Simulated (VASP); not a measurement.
A run of VASP 6.6.1:

Contents of INCAR:

```
PREC = Accurate
ENCUT = 520
EDIFF = 1E-7
ISMEAR = -1
SIGMA = 0.05
LREAL = F
LASPH = T
NELM = 80
ALGO = Normal
ISIF = 2
LWAVE = F
LCHARG = F
GGA = PE
NBANDS = 18
```

Contents of KPOINTS:

```
regular mesh
0
Gamma
  9 9 9
```

POSCAR

```
TaSe2
1.0
    0.0000000000     12.1567418709      3.0087792550
    1.7362874171      0.0000000000      3.0087792550
    1.7362874171     12.1567418709      0.0000000000
Ta Se
1 2
Direct
    0.9214290000      0.9176830000      0.0814250000
    0.1928960000      0.3101860000      0.6716320000
    0.3241360000      0.1791330000      0.8180980000
```

Potentials or basis: VASP PAW PBE potentials, release 64 (Ta_pv, Se).

Run with:

```console
$ cat potpaw_PBE.64/Ta_pv/POTCAR potpaw_PBE.64/Se/POTCAR > POTCAR
$ mpirun -np 1 vasp_std > vasp.out
```

Hardware: 1 thread of Intel(R) Xeon(R) Platinum 8488C (Sapphire Rapids), with other jobs on the host.

**Question.** How long does it take, and how much memory?

**Answer.** Wall time 35 min on 1 thread of Intel(R) Xeon(R) Platinum 8488C (Sapphire Rapids) (shared host), peak memory 1.2 GiB. Counts: scf iterations 18, k points 365.
